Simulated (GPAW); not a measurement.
Runs of GPAW 26.7.0 on GaP. It takes space group P6_3mc (No. 186, hexagonal). The conventional cell has a = 3.842 Å, b = 3.842 Å, c = 6.333 Å, α = 90.00°, β = 90.00°, γ = 120.00°. Ga (site symmetry 3m) has 4 P at 2.36 to 2.37 Å as nearest neighbours. P (site symmetry 3m) is surrounded by 4 Ga at 2.36 to 2.37 Å. Measurements of this composition are mostly on another form, of space group No. 216.

```csv
task,level,potentials or basis,cell,k mesh,maxiter,optimizer,fmax,max steps,eigensolver,other keys,gap on the mesh (eV),pressure (GPa),relaxed volume (Å³/atom),largest force (eV/Å)
relaxation of cell and atoms,revPBE+D4,"the program's PAW data sets (release 1.2.1) made for this functional, pw",relaxed,6 × 6 × 3,150,LBFGS,0.05 eV/Å,100,-,-,1.48,0.0,-,0.03
relaxation of cell and atoms,BLYP,"PAW data sets generated in the run's folder for this functional, pw",relaxed,6 × 6 × 3,150,BFGS,0.02 eV/Å,40,davidson,-,0.97,0.0,22.28,0.02
relaxation of cell and atoms,revTPSS,"GPAW PAW data sets (gpaw-data 1.2.1), pw",relaxed,6 × 6 × 3,150,FIRE,0.01 eV/Å,40,davidson,-,(c),0.0,(b),-
relaxation of cell and atoms,r4SCAN,"GPAW PAW data sets (gpaw-data 1.2.1), pw",relaxed to 10 GPa,6 × 6 × 3,150,BFGS,0.02 eV/Å,60,-,-,1.68,10.0,-,0.01
wannier90,r2SCAN,"GPAW PAW data sets (gpaw-data 1.2.1), pw",as given,8 × 8 × 4,100,-,-,-,-,"several, not listed",1.78,(a),-,0.01
```

Alike in all rows: no spin polarisation; cutoff (eV) 600; smearing fermi-dirac 0.05 eV.

**Question.** Fill in the values left out.

**Answer.** (a) 1.5; (b) 20.88; (c) 1.39.

Caveats: the data sets keep Ga 3d, Li 1s and Be 1s frozen, and some such compounds lay over 1.5 % in volume off other programs; the real-space grid changes only in steps as the cell moves (some runs); an odd mesh through Γ misses points on the zone boundary, where band edges often lie (some runs); the PAW data sets were made with another functional, which shifts forces and pressure a little (some runs); the relaxation stopped at its first step, so nothing moved (some runs); the Wannier interpolation is poor (some runs).

A k mesh can miss the band edges, and the runs leave out spin-orbit coupling on Ga.

Run times: 5 timed runs behind this (inputs of 4 atoms) took 14 s to 21 min of wall time each (median 4.7 min), on one thread of AMD EPYC 7R13 (Zen 3) or Arm Neoverse V2. Of these: revPBE+D4 cell relaxation, 14 s; BLYP cell relaxation, 63 s; revTPSS cell relaxation, 17 min; r4SCAN cell relaxation, 21 min. This isn't a like-for-like benchmark. The hosts were shared with other jobs.
